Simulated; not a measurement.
## BaO: the effect of functional

BaO:

```xyz
2
Lattice="0.0000 2.7682 2.7682 2.7682 0.0000 2.7682 2.7682 2.7682 0.0000" Properties=species:S:1:pos:R:3 pbc="T T T"
Ba    0.0000    0.0000    0.0000
O     2.7682    2.7682    2.7682
```

The cell isn't the ideal one: volume scaled by 1.02.

Alike in all runs:

| Property | Result |
| --- | --- |
| Program | unnamed code |
| Task | single point |
| Potentials or basis | all-electron LAPW, scalar-relativistic |
| Cutoff | 195 eV (chosen from the basis error) |
| Basis error allowed | 0.001 eV/atom |
| k mesh | 8 × 8 × 8 |
| Occupations | fermi-dirac, width 0.05 eV |
| Spin | no spin polarisation |

```tsv
functional	gap on the mesh (eV)	pressure (GPa)
LDA	1.90	-4.2
PBEsol	1.93	-1.8
r2SCAN	?	?
```

What does the run with functional r2SCAN give?

gap on the mesh 2.36 eV; pressure 0.3 GPa.

Caveats: spin-orbit coupling is left out, which moves the levels of the heavy elements.

A k mesh can miss the band edges.

Wall times with 2 atoms in the input: LDA single point, 3.2 s; PBEsol single point, 3.3 s; r2SCAN single point, 4.3 s. They ran on one thread of Intel Xeon 6975P-C (Granite Rapids). The times give a sense of scale, and aren't a controlled comparison. The hosts were shared with other jobs. The program was a development build.
